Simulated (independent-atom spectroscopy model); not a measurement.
# Data sheet for Hf₃Rh₅ from an independent-atom model

Density 13.705 g/cm³ (from a cell in the Crystallography Open Database); formula mass 1050 g/mol; mass fractions Hf 51.0 %, Rh 49.0 %.

**Electron-excited X-ray lines.** Simulated for a thin foil from relativistic binary-encounter-Bethe cross sections with tabulated yields, Coster-Kronig feeding and branching; no absorption or detector response. Only a fixed set of main lines is modelled (Kα, Kβ; from Sc Lℓ, Lη, Lα, Lβ1-4,6,15, Lγ1-3; from Gd Mα and Mβ, which are rough), and Siegbahn partners within 80 eV are merged at their weighted mean. Lines under 0.5 % are left out.

Conditions: 200 keV beam, spectrum up to 20 keV.

Peaks as energy (keV) (assignment, relative intensity): 1.645 (Hf Mα1,2, 98.6), 1.699 (Hf Mβ, 29.2), 2.377 (Rh Lℓ, 3.7), 2.519 (Rh Lη, 1.1), 2.696 (Rh Lα1,2, 100.0), 2.834 (Rh Lβ1, 36.3), 2.906 (Rh Lβ3,4, 8.5), 2.923 (Rh Lβ6, 0.69), 3.001 (Rh Lβ2,15, 6.7), 3.144 (Rh Lγ1, 2.5), 3.364 (Rh Lγ2,3, 1.5), 6.960 (Hf Lℓ, 2.5), 7.893 (Hf Lα1,2, 54.3), 8.139 (Hf Lη, 0.61), 8.905 (Hf Lβ4, 4.4), 9.023 (Hf Lβ6, 0.59), 9.023 (Hf Lβ1, 23.2), 9.163 (Hf Lβ3, 5.7), 9.346 (Hf Lβ2,15, 9.4), 10.516 (Hf Lγ1, 4.2), 10.866 (Hf Lγ2,3, 2.5).

**Photoelectron survey.** Simulated without chemical shifts from Dirac-Slater cross sections, dipole angular factors and TPP-2M paths; analyser transmission is flat. The TPP-2M gap parameter is set to 0, which shortens the paths if the solid is an insulator. Listed are full shells bound by more than 14 eV, with kinetic energy above 150 eV and area above 1 % of the strongest (a doublet is listed only if both partners pass the cuts on binding and kinetic energy, and then whole if its stronger partner passes 1 %); Auger lines and the 2s levels of N, O and F are left out, and shallow levels are bands in real solids.

Conditions: photon energy 1486.7 eV, 54.7° between source and analyser.

| binding energy (eV) | assignment | relative intensity |
| --- | --- | --- |
| 14.2 | Hf 4f7/2 | 35.8 |
| 15.9 | Hf 4f5/2 | 28.2 |
| 29.9 | Hf 5p3/2 | 6.0 |
| 38.0 | Hf 5p1/2 | 2.8 |
| 47.3 | Rh 4p3/2 | 16.3 |
| 50.5 | Rh 4p1/2 | 8.4 |
| 64.2 | Hf 5s | 2.9 |
| 81.4 | Rh 4s | 7.8 |
| 211.5 | Hf 4d5/2 | 68.5 |
| 220.0 | Hf 4d3/2 | 47.1 |
| 307.2 | Rh 3d5/2 | 100.0 |
| 311.9 | Rh 3d3/2 | 68.8 |
| 380.7 | Hf 4p3/2 | 34.4 |
| 438.2 | Hf 4p1/2 | 13.9 |
| 496.5 | Rh 3p3/2 | 77.7 |
| 521.3 | Rh 3p1/2 | 38.5 |
| 538.0 | Hf 4s | 11.2 |
| 628.1 | Rh 3s | 26.7 |

**X-ray fluorescence.** Simulated primary fluorescence of a thick homogeneous sample (Sherman equation, xraylib cascade cross sections); no secondary enhancement or detector response. Only a fixed set of main lines is modelled (Kα, Kβ; from Sc Lℓ, Lη, Lα, Lβ1-4,6,15, Lγ1-3; from Gd Mα and Mβ, which are rough), and Siegbahn partners within 80 eV are merged at their weighted mean. Lines under 1 keV or 0.3 % are left out.

Conditions: 12 keV photons, incidence 90°, take-off 30° from the surface.

| energy (keV) | assignment | relative intensity | depth (μm) |
| --- | --- | --- | --- |
| 1.645 | Hf Mα1,2 | 2.6 | 0.22 |
| 1.699 | Hf Mβ | 0.61 | 0.16 |
| 2.696 | Rh Lα1,2 | 1.2 | 0.24 |
| 2.834 | Rh Lβ1 | 0.49 | 0.27 |
| 6.960 | Hf Lℓ | 3.6 | 1.1 |
| 7.893 | Hf Lα1,2 | 100.0 | 1.4 |
| 8.139 | Hf Lη | 1.7 | 1.5 |
| 8.905 | Hf Lβ4 | 9.3 | 1.8 |
| 9.023 | Hf Lβ6 | 1.4 | 1.8 |
| 9.023 | Hf Lβ1 | 76.2 | 1.8 |
| 9.163 | Hf Lβ3 | 12.6 | 1.9 |
| 9.346 | Hf Lβ2,15 | 23.2 | 1.9 |
| 10.516 | Hf Lγ1 | 12.6 | 1.7 |
| 10.866 | Hf Lγ2,3 | 4.5 | 1.5 |

The depth is the 1/e sampling depth of each line in this geometry.

**Photon attenuation.** Calculated by the mixture rule from the Elam, Ravel and Sieber tables (narrow beam).

| hν (keV) | μ/ρ (cm²/g) | half-value layer (mm) | photo (%) | coherent (%) | incoherent (%) |
| --- | --- | --- | --- | --- | --- |
| 2.09 | 2174 | 0.000233 | 99.6 | 0.4 | 0.0 |
| 2.43 | 1777 | 0.000285 | 99.5 | 0.5 | 0.0 |
| 3.86 | 1118 | 0.000452 | 99.4 | 0.6 | 0.0 |
| 5 | 583.5 | 0.000867 | 99.0 | 1.0 | 0.0 |
| 8.048 | 171.2 | 0.00295 | 97.6 | 2.4 | 0.0 |
| 20 | 38.95 | 0.0130 | 95.8 | 3.9 | 0.2 |
| 122.1 | 1.659 | 0.305 | 88.0 | 5.5 | 6.5 |
| 150 | 0.9943 | 0.509 | 83.2 | 6.4 | 10.4 |
| 200 | 0.5086 | 0.994 | 73.5 | 7.4 | 19.1 |
| 356 | 0.1737 | 2.91 | 45.6 | 7.4 | 47.0 |
